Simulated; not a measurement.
A plane-wave DFT run (scalar-relativistic PAW potentials unless the input names others): input and command.

```yaml
crystal:
  lattice:
    - [4.3680947876, 0.0, 0.0]
    - [0.0, 4.3680947876, 0.0]
    - [0.0, 0.0, 4.3680947876]
  atoms:
    - { symbol: K, position: [0.0, 0.0, 0.0] }
    - { symbol: Cd, position: [0.5, 0.5, 0.5] }
    - { symbol: F, position: [0.0, 0.5, 0.5] }
    - { symbol: F, position: [0.5, 0.0, 0.5] }
    - { symbol: F, position: [0.5, 0.5, 0.0] }
basis:
  ecutwfc: 420
kpoints:
  mp_grid: { grid: [6, 6, 6] }
hamiltonian:
  xc: pbe
scf:
  occupations: { method: gaussian, width: 0.02 }
  max_iter: 75
output:
  forces: true
  eigenvalues: true
  stress: true
total_charge: 0.5
```

```bash
dft run input.yaml --threads 1 --pin off --max-ram 2560MiB --backend cpu --events-out ev --progress --plain --runs-dir out
```

Abridged log:
```
Basis set: ecut = 420 eV, 1647 PW (Γ), exchange–correlation on 60×60×60 points (8 copies of the dense FFT grid, shifted against one another)
Bands: 30, of which v1, the nominal top of the filled ones, is band 25 counted from 1 (24 counted from 0)
Symmetry: 48 space group operations
k-points: 20 of 216
SCF iter   1: F=—  HF=-12223.070303 eV  |F-HF|=—  |Δ(HF+E_count)|=         —  Δρ=3.33e-2  dr2=5.20e-1  ethr=1.77e-3  ⟨swp⟩=6.5  Hψ=2544  notcnv=0
SCF iter   2: F=—  HF=-12222.994871 eV  |F-HF|=—  |Δ(HF+E_count)|=   7.54e-2  Δρ=2.65e-2  dr2=3.87e-1  ethr=1.05e-3  ⟨swp⟩=2.4  Hψ=1346  notcnv=0  defer=22
SCF iter   3: F=—  HF=-12222.917248 eV  |F-HF|=—  |Δ(HF+E_count)|=   7.76e-2  Δρ=1.26e-2  dr2=1.27e-1  ethr=7.83e-4  ⟨swp⟩=2.0  Hψ=936  notcnv=0  defer=2
automatic band count: iteration 3 solves 29 bands in place of 30: the levels show a gap, and the empty bands left out lie too high to hold charge; the band table lists the bands solved (type scf.n_extra_bands for more)
SCF iter   4: F=—  HF=-12222.904512 eV  |F-HF|=—  |Δ(HF+E_count)|=   1.27e-2  Δρ=1.09e-2  dr2=9.45e-2  ethr=2.57e-4  ⟨swp⟩=1.6  Hψ=606  notcnv=0  defer=2
SCF iter   5: F=—  HF=-12222.883520 eV  |F-HF|=—  |Δ(HF+E_count)|=   2.10e-2  Δρ=4.94e-3  dr2=1.61e-2  ethr=1.91e-4  ⟨swp⟩=2.5  Hψ=967  notcnv=0  defer=4
SCF iter   6: F=—  HF=-12222.880916 eV  |F-HF|=—  |Δ(HF+E_count)|=   2.60e-3  Δρ=1.05e-3  dr2=6.85e-4  ethr=3.25e-5  ⟨swp⟩=3.0  Hψ=1174  notcnv=0  defer=4
SCF iter   7: F=—  HF=-12222.880824 eV  |F-HF|=—  |Δ(HF+E_count)|=   9.19e-5  Δρ=2.40e-4  dr2=2.48e-5  ethr=1.38e-6  ⟨swp⟩=2.0  Hψ=1080  notcnv=0  defer=4
SCF iter   8: F=—  HF=-12222.879918 eV  |F-HF|=—  |Δ(HF+E_count)|=   9.06e-4  Δρ=5.17e-5  dr2=1.04e-6  ethr=5.01e-8  ⟨swp⟩=2.0  Hψ=975  notcnv=0  defer=4
SCF iter   9: F=-12222.879918 eV  HF=-12222.879918 eV  |F-HF|=3.62e-10  |Δ(HF+E_count)|=   6.04e-7  Δρ=3.07e-6  dr2=4.46e-9  ethr=2.02e-10  ⟨swp⟩=3.8  Hψ=2302  notcnv=0
SCF 1 converged in 9 iterations: F = -12222.879918 eV  dr2 = 4.46e-9
SCF converged after 9 iterations
Free energy (F): -12222.879918 eV
Harris-Foulkes:  -12222.879918 eV  (|F-HF|=3.62e-10)
Internal energy: -12222.878272 eV  (E = F + TS)
E sigma→0 (E₀):  -12222.879095 eV
Entropy (-TS):   -0.001647 eV (-0.329 meV/atom)
Fermi energy:    3.127768 eV
--- Forces (eV/Å), atoms counted from 1 ---
  atom   1  K      0.00000000     0.00000000     0.00000000
  atom   2  Cd     0.00000000     0.00000000     0.00000000
  atom   3  F      0.00000000     0.00000000     0.00000000
  atom   4  F      0.00000000     0.00000000     0.00000000
  atom   5  F      0.00000000     0.00000000     0.00000000
--- Stress (GPa, compression-positive) ---
        2.418457       0.000000       0.000000
        0.000000       2.418457       0.000000
        0.000000       0.000000       2.418457
  P = ⅓ Tr σ = 2.4185 GPa (24.185 kbar)
```

Find the fault.

The fault is a net charge on a solid that should be neutral, 0.5 electrons a cell too few, offset by a uniform background, so that energy and pressure hang on that convention (total_charge: not typed → 0.5, the first being the value of the sound run). Setting it back cures it. The run converged all the same, with a total energy on another zero, pressure 2.42 GPa (with the neutralising background of the charged cell), largest force 0.000 eV/Å, no gap on the mesh, so convergence alone doesn't show that an input is right. A reference run from the same start on usual settings converged with pressure 4.01 GPa, largest force 0.000 eV/Å, gap on the mesh 3.13 eV.

Time: 2.1 s on 1 thread of Intel(R) Xeon(R) Platinum 8488C (Sapphire Rapids), with other jobs on the host, peak memory 0.42 GiB.